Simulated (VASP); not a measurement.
KNiF3:

```xyz
10
Lattice="4.0000 0.0000 4.0000 0.0000 4.0000 4.0000 0.0000 0.0000 8.0000" Properties=species:S:1:pos:R:3 pbc="T T T"
Ni    2.0000    2.0000   10.0000
Ni    2.0000    2.0000    6.0000
F     2.0000    2.0000    8.0000
F     0.0000    2.0000    2.0000
F     2.0000    0.0000    2.0000
F     2.0000    2.0000    4.0000
F     0.0000    2.0000    6.0000
F     2.0000    0.0000    6.0000
K     0.0000    0.0000    0.0000
K     0.0000    0.0000    4.0000
```

Base run:

* Program: VASP 6.6.1
* Functional: PBEsol
* Potentials or basis: VASP PAW PBE potentials, release 64 (Ni, F, K_sv)
* Cutoff: 450 eV
* k mesh: 6 × 6 × 5
* Occupations: gaussian, width 0.05 eV
* Spin: collinear spin, ferromagnetic start
* Starting moments: [2.0, 2.0, 0.0, 0.0, 0.0, 0.0, 0.0, 0.0, 0.0, 0.0] μB
* Hubbard terms: Ni d U = 7.5 eV

Its results: band gap on the k mesh 5.12 eV; net moment 4.00 μB per cell; site moments Ni +1.92; F +0.03; K -0.00 μB.

Task: The run is repeated on the same cell with these changes: moments at the start from [2.0, 2.0, 0.0, 0.0, 0.0, 0.0, 0.0, 0.0, to [2.0, -2.0, 0.0, 0.0, 0.0, 0.0, 0.0, 0.0. What comes out?

Result: Band gap on the k mesh 6.12 eV; net moment 0.00 μB per cell; site moments Ni +1.88, -1.88; F +0.00; K +0.00 μB.

Caveats: an odd mesh through Γ misses points on the zone boundary, where band edges often lie.

Cost: of two timed runs behind this (PBEsol+U single point; inputs of 10 atoms), the shorter took 13 min of wall time and the longer 16 min, on one MPI rank of Intel Xeon Platinum 8488C (Sapphire Rapids). Launch command: `mpirun -np 1 vasp_std > vasp.out`. The hosts were shared with other jobs, which can slow a run.
